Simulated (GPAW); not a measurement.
A run of GPAW 26.7.0:

The input run.py:

```python
from ase.dft.bandgap import bandgap
from ase.io import read, write
from ase.units import GPa
from gpaw import GPAW, PW

atoms = read('BW2.xyz')

calc = GPAW(mode=PW(800),
            xc='PBE',
            kpts={'size': (5, 5, 5), 'gamma': True},
            occupations={'name': 'fermi-dirac', 'width': 0.05},
            nbands=55,
            convergence={'density': 1e-05, 'energy': 1e-05},
            maxiter=150,
            txt='gpaw.txt')
atoms.calc = calc
energy = atoms.get_potential_energy()
forces = atoms.get_forces()
stress = atoms.get_stress()
calc.write('gs.gpw')
write('result.traj', atoms)
print(f'Energy: {energy:.6f} eV')
print('Forces (eV/A):')
print(forces.round(4))
print('Stress (GPa):', (stress / GPa).round(3))
print('Fermi level:', round(calc.get_fermi_level(), 4), 'eV')
print(f'Gap: {bandgap(calc)[0]:.4f} eV, direct: {bandgap(calc, direct=True)[0]:.4f} eV')

path = atoms.cell.bandpath('GXMGZPNZ1M,XP', npoints=100, eps=1e-4)
bs_calc = calc.fixed_density(kpts=path, symmetry='off', nbands=77,
                             convergence={'bands': 'CBM+6.0', 'eigenstates': 1e-6}, txt='bands.txt')
bs = bs_calc.band_structure()
bs.write('bs.json')
print(f'Gap on the path: {bandgap(bs_calc)[0]:.4f} eV')
```

Contents of BW2.xyz:

```xyz
6
Lattice="-2.7840000000 2.7840000000 2.3720000000 2.7840000000 -2.7840000000 2.3720000000 2.7840000000 2.7840000000 -2.3720000000" Properties=species:S:1:pos:R:3 pbc="T T T"
W      0.9421056000      1.8418944000      2.3720000000
W      1.8418944000     -0.9421056000      2.3720000000
W      1.8418944000      0.9421056000      0.0000000000
W      0.9421056000      3.7261056000      0.0000000000
B      0.0000000000      0.0000000000      3.5580000000
B      0.0000000000      0.0000000000      1.1860000000
```

Potentials or basis: GPAW PAW data sets (gpaw-data 1.2.1), pw.

Command:

```bash
$ OMP_NUM_THREADS=1 python run.py
```

Hardware: 1 thread of Arm Neoverse V1, with other jobs on the host.

Problem. Estimate the wall time of this run.

Solution. Run time: 6.6 min on 1 thread of Arm Neoverse V1, on a shared host, peak memory 0.91 GiB. Counts: scf iterations 15, plane waves 3791, bands 55, k points 21.
